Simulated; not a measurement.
## TbSe: single point with PBE

The system is TbSe.

```
Tb Se
1.0
     0.00000    2.87050    2.87050
     2.87050    0.00000    2.87050
     2.87050    2.87050    0.00000
Tb Se
1 1
Direct
  0.99084 0.01271 0.99775
  0.50341 0.50360 0.50015
```

The cell isn't the ideal one: atoms moved at random, drawn with an rms of 0.05 Å.

| Property | Result |
| --- | --- |
| Program | unnamed code |
| Task | single point |
| Functional | PBE |
| Potentials or basis | built-in PAW |
| Cutoff | 420 eV (not typed: the program's choice for these potentials) |
| k mesh | 8 × 8 × 8 |
| Occupations | fermi-dirac, width 0.05 eV |
| Spin | collinear spin, ferromagnetic start |
| Starting moments | [6.0, 0.0] μB |

```json
{
 "Pressure": "4.2 GPa",
 "Band gap on the k mesh": "none (metal or under the smearing width)",
 "Net moment": "5.57 μB per cell",
 "Absolute moment": "5.70 μB per cell",
 "Site moments": "Tb +5.60; Se -0.02 μB"
}
```

Stress tensor (GPa, compression positive):
```
 4.30  0.34  0.01
 0.34  4.46 -0.02
 0.01 -0.02  3.71
```

Levels at points of the mesh, in eV from the Fermi level:
Spin up:
| k point | band 17 | band 18 | band 19 | band 20 | band 21 | band 22 | band 23 | band 24 |
| --- | --- | --- | --- | --- | --- | --- | --- | --- |
| (0.00, 0.00, 0.00) | -3.71 | -2.16 | -2.06 | -1.99 | 0.19 | 0.22 | 0.28 | 1.05 |
| (0.00, 0.00, -0.50) | -3.98 | -3.96 | -3.46 | -3.40 | 2.44 | 2.97 | 3.00 | 3.05 |
| (0.00, -0.50, 0.00) | -4.00 | -3.94 | -3.49 | -3.39 | 2.46 | 2.96 | 3.00 | 3.05 |
| (0.00, -0.50, -0.50) | -3.70 | -3.50 | -2.94 | -2.80 | -1.79 | 2.41 | 2.83 | 4.03 |
| (-0.50, 0.00, 0.00) | -4.00 | -3.94 | -3.49 | -3.40 | 2.46 | 2.97 | 3.00 | 3.05 |
| (-0.50, 0.00, -0.50) | -3.70 | -3.49 | -2.94 | -2.79 | -1.81 | 2.40 | 2.83 | 4.02 |
| (-0.50, -0.50, 0.00) | -3.96 | -3.41 | -2.94 | -2.75 | -1.74 | 2.37 | 2.85 | 4.01 |
| (-0.50, -0.50, -0.50) | -3.98 | -3.96 | -3.46 | -3.40 | 2.44 | 2.97 | 3.00 | 3.05 |
Spin down:
| k point | band 12 | band 13 | band 14 | band 15 | band 16 | band 17 | band 18 | band 19 |
| --- | --- | --- | --- | --- | --- | --- | --- | --- |
| (0.00, 0.00, 0.00) | -2.94 | -2.90 | 0.09 | 0.29 | 0.39 | 0.44 | 0.60 | 0.63 |
| (0.00, 0.00, -0.50) | -4.51 | -4.51 | -0.15 | 0.01 | 0.22 | 0.30 | 0.55 | 0.65 |
| (0.00, -0.50, 0.00) | -4.51 | -4.51 | -0.19 | -0.08 | 0.24 | 0.30 | 0.63 | 0.64 |
| (0.00, -0.50, -0.50) | -3.49 | -3.46 | -1.57 | -0.03 | 0.03 | 0.30 | 0.53 | 0.61 |
| (-0.50, 0.00, 0.00) | -4.52 | -4.51 | -0.19 | -0.08 | 0.24 | 0.30 | 0.63 | 0.63 |
| (-0.50, 0.00, -0.50) | -3.48 | -3.46 | -1.58 | -0.03 | 0.03 | 0.30 | 0.53 | 0.61 |
| (-0.50, -0.50, 0.00) | -3.50 | -3.46 | -1.59 | -0.10 | 0.24 | 0.30 | 0.31 | 0.62 |
| (-0.50, -0.50, -0.50) | -4.51 | -4.51 | -0.15 | 0.01 | 0.22 | 0.30 | 0.55 | 0.65 |

Wall time 7.4 min on 2 threads of Arm Neoverse V1, on a shared host, peak memory 1.1 GiB.

Caveat: the magnetic or orbital state may not be the lowest; spin-orbit coupling is left out, which moves the levels of the heavy elements; without U or exact exchange the f levels are misplaced, which can close gaps and shift moments and volumes. The state reached can hang on the start; a lower one may exist.
